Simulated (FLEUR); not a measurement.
Input of a FLEUR MaX-R8.1 (later development tree) run:

The input inp.xml:

```xml
<?xml version="1.0" encoding="UTF-8" standalone="no"?>
<fleurInput fleurInputVersion="0.39">
   <comment>
      TaC                                                                                                 
   </comment>
   <calculationSetup>
      <cutoffs Kmax="4.83" Gmax="15.0" GmaxXC="15.0" numbands="0"/>
      <scfLoop itmax="60" minDistance="0.00001" maxIterBroyd="15" imix="Anderson" alpha="0.05" precondParam="0.0" spinf="2.0" sdNocoIR="T"/>
      <coreElectrons ctail="F" frcor="F" kcrel="0" coretail_lmax="0"/>
      <xcFunctional name="LibXC" relativisticCorrections="F">
         <LibXCName exchange="mgga_x_scan" correlation="mgga_c_scan"/>
         <AuxGGA exchange="117" correlation="130"/>
      </xcFunctional>
      <magnetism jspins="1"/>
      <soc l_soc="F" theta="0.0" phi="0.0" spav="F"/>
      <expertModes spex="0" secvar="F"/>
      <geometryOptimization l_f="F" forcealpha="1.0" forcemix="BFGS" epsdisp="0.00001" epsforce="0.00001"/>
      <ldaU l_linMix="F" mixParam="0.05" spinf="1.0"/>
   </calculationSetup>
   <cell>
      <bzIntegration valenceElectrons="31.0" mode="hist" fermiSmearingEnergy="0.00183747">
         <kPointListSelection listName="default-1"/>
         <!-- k-points included here -->
         <xi:include xmlns:xi="http://www.w3.org/2001/XInclude" href="kpts.xml"> </xi:include>
      </bzIntegration>
      <!-- symmetry operations included here -->
      <xi:include xmlns:xi="http://www.w3.org/2001/XInclude" href="sym.xml"> </xi:include>
      <bulkLattice scale="1.0">
         <bravaisMatrix>
            <row-1>    0.0000000000000000     4.2008611749857998     4.2008611749857998</row-1>
            <row-2>    4.2008611749857998     0.0000000000000000     4.2008611749857998</row-2>
            <row-3>    4.2008611749857998     4.2008611749857998     0.0000000000000000</row-3>
         </bravaisMatrix>
      </bulkLattice>
   </cell>
   <atomSpecies>
      <species name="Tantalum (Ta)" element="Ta" atomicNumber="73">
         <mtSphere radius="2.4" gridPoints="793" logIncrement="0.017"/>
         <atomicCutoffs lmax="10" lnonsphr="8"/>
         <electronConfig flipSpins="F">
            <coreConfig>(1s1/2) (2s1/2) (2p1/2) (2p3/2) (3s1/2) (3p1/2) (3p3/2) (4s1/2) (3d3/2) (3d5/2) (4p1/2) (4p3/2) (4d3/2) (4d5/2)</coreConfig>
            <valenceConfig>(5s1/2) (5p1/2) (5p3/2) (6s1/2) (4f5/2) (4f7/2) (5d3/2) (5d5/2)</valenceConfig>
            <stateOccupation state="(5d3/2)" spinUp="0.600000" spinDown="0.600000"/>
            <stateOccupation state="(5d5/2)" spinUp="0.900000" spinDown="0.900000"/>
         </electronConfig>
         <energyParameters s="6" p="6" d="5" f="4"/>
         <lo type="SCLO" l="0" n="5" eDeriv="0"/>
         <lo type="SCLO" l="1" n="5" eDeriv="0"/>
         <lo type="SCLO" l="2" n="5" eDeriv="2"/>
         <lo type="SCLO" l="3" n="4" eDeriv="2"/>
      </species>
      <species name="Carbon (C)" element="C" atomicNumber="6">
         <mtSphere radius="1.49" gridPoints="493" logIncrement="0.021"/>
         <atomicCutoffs lmax="8" lnonsphr="6"/>
         <electronConfig flipSpins="F">
            <coreConfig>(1s1/2)</coreConfig>
            <valenceConfig>(2s1/2) (2p1/2) (2p3/2)</valenceConfig>
            <stateOccupation state="(2p1/2)" spinUp="0.333333" spinDown="0.333333"/>
            <stateOccupation state="(2p3/2)" spinUp="0.666667" spinDown="0.666667"/>
         </electronConfig>
         <energyParameters s="2" p="2" d="3" f="4"/>
         <lo type="SCLO" l="0" n="2" eDeriv="2"/>
         <lo type="SCLO" l="1" n="2" eDeriv="2"/>
         <lo type="SCLO" l="2" n="3" eDeriv="2"/>
      </species>
   </atomSpecies>
   <atomGroups>
      <atomGroup species="Tantalum (Ta)">
         <relPos label="                   1">.0000000000 .0000000000 .0000000000</relPos>
         <force calculate="T" relaxXYZ="TTT"/>
      </atomGroup>
      <atomGroup species="Carbon (C)">
         <relPos label="                   2">1.000/2.000 1.000/2.000 1.000/2.000</relPos>
         <force calculate="T" relaxXYZ="TTT"/>
      </atomGroup>
   </atomGroups>
   <output dos="F" band="F" slice="F">
      <checks vchk="F" cdinf="F"/>
      <bandDOS minEnergy="-.5*Htr" maxEnergy="0.5*Htr" sigma="0.015" storeEVData="T"/>
      <vacuumDOS vacdos="F" integ="F" star="F" nstars="0" locx1="0.0" locy1="0.0" locx2="0.0" locy2="0.0" nstm="0" tworkf="0.0"/>
      <unfoldingBand unfoldBand="F" supercellX="1" supercellY="1" supercellZ="1"/>
      <plotting iplot="0" polar="F">
         <plot TwoD="T" vec1="  1.0  0.0  0.0" vec2="  0.0  1.0  0.0" vec3="  0.0  0.0  1.0" zero="  0.0  0.0  0.0" file="plot"/>
      </plotting>
      <chargeDensitySlicing numkpt="0" minEigenval="0.0" maxEigenval="0.0" nnne="0" pallst="F"/>
      <specialOutput eonly="F"/>
      <moessbauerParams electricFieldGradient="T" isomerShift="T" coreHyperfine="T" valenceHyperfine="T"/>
      <magneticCircularDichroism mcd="F" energyLo="-10.0" energyUp="0.0"/>
   </output>
  <!-- We include the file relax.xml here to enable relaxations (see documentation) -->
  <xi:include xmlns:xi="http://www.w3.org/2001/XInclude" href="relax.xml"> <xi:fallback/> </xi:include>
</fleurInput>
```

crystal.txt

```
TaC
&input cartesian=F /
0.0000000000  2.2230000000  2.2230000000
2.2230000000  0.0000000000  2.2230000000
2.2230000000  2.2230000000  0.0000000000
1.8897261246
1.0 1.0 1.0

2
73 0.0000000000  0.0000000000  0.0000000000
6 0.5000000000  0.5000000000  0.5000000000

&kpt div1=10 div2=10 div3=10 gamma=T /
```

File inp.xml (bands):

```
<?xml version="1.0" encoding="UTF-8" standalone="no"?>
<fleurInput fleurInputVersion="0.39">
   <comment>
      TaC                                                                                                 
   </comment>
   <calculationSetup>
      <cutoffs Kmax="4.83" Gmax="15.0" GmaxXC="15.0" numbands="0"/>
      <scfLoop itmax="60" minDistance="0.00001" maxIterBroyd="15" imix="Anderson" alpha="0.05" precondParam="0.0" spinf="2.0" sdNocoIR="T"/>
      <coreElectrons ctail="F" frcor="F" kcrel="0" coretail_lmax="0"/>
      <xcFunctional name="LibXC" relativisticCorrections="F">
         <LibXCName exchange="mgga_x_scan" correlation="mgga_c_scan"/>
         <AuxGGA exchange="117" correlation="130"/>
      </xcFunctional>
      <magnetism jspins="1"/>
      <soc l_soc="F" theta="0.0" phi="0.0" spav="F"/>
      <expertModes spex="0" secvar="F"/>
      <geometryOptimization l_f="F" forcealpha="1.0" forcemix="BFGS" epsdisp="0.00001" epsforce="0.00001"/>
      <ldaU l_linMix="F" mixParam="0.05" spinf="1.0"/>
   </calculationSetup>
   <cell>
      <bzIntegration valenceElectrons="31.0" mode="hist" fermiSmearingEnergy="0.00183747">
         <kPointListSelection listName="path-1"/>
         <!-- k-points included here -->
         <xi:include xmlns:xi="http://www.w3.org/2001/XInclude" href="kpts.xml"> </xi:include>
      </bzIntegration>
      <!-- symmetry operations included here -->
      <xi:include xmlns:xi="http://www.w3.org/2001/XInclude" href="sym.xml"> </xi:include>
      <bulkLattice scale="1.0">
         <bravaisMatrix>
            <row-1>    0.0000000000000000     4.2008611749857998     4.2008611749857998</row-1>
            <row-2>    4.2008611749857998     0.0000000000000000     4.2008611749857998</row-2>
            <row-3>    4.2008611749857998     4.2008611749857998     0.0000000000000000</row-3>
         </bravaisMatrix>
      </bulkLattice>
   </cell>
   <atomSpecies>
      <species name="Tantalum (Ta)" element="Ta" atomicNumber="73">
         <mtSphere radius="2.4" gridPoints="793" logIncrement="0.017"/>
         <atomicCutoffs lmax="10" lnonsphr="8"/>
         <electronConfig flipSpins="F">
            <coreConfig>(1s1/2) (2s1/2) (2p1/2) (2p3/2) (3s1/2) (3p1/2) (3p3/2) (4s1/2) (3d3/2) (3d5/2) (4p1/2) (4p3/2) (4d3/2) (4d5/2)</coreConfig>
            <valenceConfig>(5s1/2) (5p1/2) (5p3/2) (6s1/2) (4f5/2) (4f7/2) (5d3/2) (5d5/2)</valenceConfig>
            <stateOccupation state="(5d3/2)" spinUp="0.600000" spinDown="0.600000"/>
            <stateOccupation state="(5d5/2)" spinUp="0.900000" spinDown="0.900000"/>
         </electronConfig>
         <energyParameters s="6" p="6" d="5" f="4"/>
         <lo type="SCLO" l="0" n="5" eDeriv="0"/>
         <lo type="SCLO" l="1" n="5" eDeriv="0"/>
         <lo type="SCLO" l="2" n="5" eDeriv="2"/>
         <lo type="SCLO" l="3" n="4" eDeriv="2"/>
      </species>
      <species name="Carbon (C)" element="C" atomicNumber="6">
         <mtSphere radius="1.49" gridPoints="493" logIncrement="0.021"/>
         <atomicCutoffs lmax="8" lnonsphr="6"/>
         <electronConfig flipSpins="F">
            <coreConfig>(1s1/2)</coreConfig>
            <valenceConfig>(2s1/2) (2p1/2) (2p3/2)</valenceConfig>
            <stateOccupation state="(2p1/2)" spinUp="0.333333" spinDown="0.333333"/>
            <stateOccupation state="(2p3/2)" spinUp="0.666667" spinDown="0.666667"/>
         </electronConfig>
         <energyParameters s="2" p="2" d="3" f="4"/>
         <lo type="SCLO" l="0" n="2" eDeriv="2"/>
         <lo type="SCLO" l="1" n="2" eDeriv="2"/>
         <lo type="SCLO" l="2" n="3" eDeriv="2"/>
      </species>
   </atomSpecies>
   <atomGroups>
      <atomGroup species="Tantalum (Ta)">
         <relPos label="                   1">.0000000000 .0000000000 .0000000000</relPos>
         <force calculate="T" relaxXYZ="TTT"/>
      </atomGroup>
      <atomGroup species="Carbon (C)">
         <relPos label="                   2">1.000/2.000 1.000/2.000 1.000/2.000</relPos>
         <force calculate="T" relaxXYZ="TTT"/>
      </atomGroup>
   </atomGroups>
   <output dos="F" band="T" slice="F">
      <checks vchk="F" cdinf="F"/>
      <bandDOS minEnergy="-.5*Htr" maxEnergy="0.5*Htr" sigma="0.015" storeEVData="T"/>
      <vacuumDOS vacdos="F" integ="F" star="F" nstars="0" locx1="0.0" locy1="0.0" locx2="0.0" locy2="0.0" nstm="0" tworkf="0.0"/>
      <unfoldingBand unfoldBand="F" supercellX="1" supercellY="1" supercellZ="1"/>
      <plotting iplot="0" polar="F">
         <plot TwoD="T" vec1="  1.0  0.0  0.0" vec2="  0.0  1.0  0.0" vec3="  0.0  0.0  1.0" zero="  0.0  0.0  0.0" file="plot"/>
      </plotting>
      <chargeDensitySlicing numkpt="0" minEigenval="0.0" maxEigenval="0.0" nnne="0" pallst="F"/>
      <specialOutput eonly="F"/>
      <moessbauerParams electricFieldGradient="T" isomerShift="T" coreHyperfine="T" valenceHyperfine="T"/>
      <magneticCircularDichroism mcd="F" energyLo="-10.0" energyUp="0.0"/>
   </output>
  <!-- We include the file relax.xml here to enable relaxations (see documentation) -->
  <xi:include xmlns:xi="http://www.w3.org/2001/XInclude" href="relax.xml"> <xi:fallback/> </xi:include>
</fleurInput>
```

Potentials or basis: all-electron, FLAPW.

The run is started by

```bash
$ inpgen -f crystal.txt -profile fastHighL
$ # inp.xml edited to the form shown
$ fleur_MPI
$ fleur_MPI   # second run, on inp.xml (bands)
```

Q: Predict the band gap along the path.

A: None (metal or under the smearing width).

Levels at the corners of the path, in eV from the Fermi level:
```csv
point,band 13,band 14,band 15,band 16,band 17,band 18
Γ,-1.33,-1.33,-1.33,-0.54,-0.54,-0.54
X,-4.85,-4.66,-1.89,-1.89,2.74,4.34
W,-5.59,-5.21,-5.21,1.74,1.74,4.36
K,-6.17,-5.12,-4.06,-0.60,3.36,4.24
Γ,-1.33,-1.33,-1.33,-0.54,-0.54,-0.54
L,-9.17,-5.78,-5.78,2.91,2.91,3.95
U,-6.17,-5.12,-4.06,-0.60,3.36,4.24
W,-5.59,-5.21,-5.21,1.74,1.74,4.36
L,-9.17,-5.78,-5.78,2.91,2.91,3.95
K,-6.17,-5.12,-4.06,-0.60,3.36,4.24
U,-6.17,-5.12,-4.06,-0.60,3.36,4.24
X,-4.85,-4.66,-1.89,-1.89,2.74,4.34
```

Caveat: the meta-GGA is that of a development version, with a GGA for the radial functions and cores and without core tails; spin-orbit coupling is left out, which moves the levels of the heavy elements.

Cost: the SCAN band structure behind this (2 atoms in its input) took 63 s of wall time on one thread of Arm Neoverse V1. Launch command: `inpgen -f crystal.txt -profile fastHighL; fleur_MPI; fleur_MPI (bands)`. The host was shared with other jobs.
